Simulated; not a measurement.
**CuI: strain energy, fitted**

CuI, P6_3mc, a = 4.288 Å, c = 7.057 Å. This isn't the usual stable structure of the compound. The program: PBE, PAW, 420 eV, Γ-centred 9×9×4 mesh on 4 atoms, Gaussian smearing 0.02 eV; no spin polarisation. Series: strain along c alone, the other axes held, atoms relaxed; x is the strain in per cent. y is the free energy over the unstrained cell, V0 = 28.094 Å³/atom.

| x (%) | y (meV/atom) |
| --- | --- |
| -6.0 | 24.78 |
| -4.0 | 10.67 |
| -2.0 | 2.57 |
| 0.0 | 0.00 |
| 2.0 | 2.50 |
| 4.0 | ? |
| 6.0 | 20.77 |

Q: Fit y = c2 x² + c3 x³ to the other rows, turn c2 into a modulus, and predict the missing energy.

A: Least squares on the rows shown. y = 0.63241 x² − 0.0092480 x³. In eV per unit strain² c2 is 6.324; this is C33 with relaxed ions (E = ½ C33 V0 ε²): 2 × 6.324 × 160.2 / (28.094) = 72 GPa. The unstrained cell keeps some stress along the strain, worth a slope of 0.02 meV/atom per %, which the form leaves out. At x = 4.0 the fit asked for gives 9.53 meV/atom. The run gave 9.60 meV/atom, so the fit is 0.07 meV/atom too low, a small miss on the scale of the series.

Cost: 7 runs of about 5.2 core-minutes in all, on Intel Xeon Platinum 8488C (Sapphire Rapids) (shared hosts).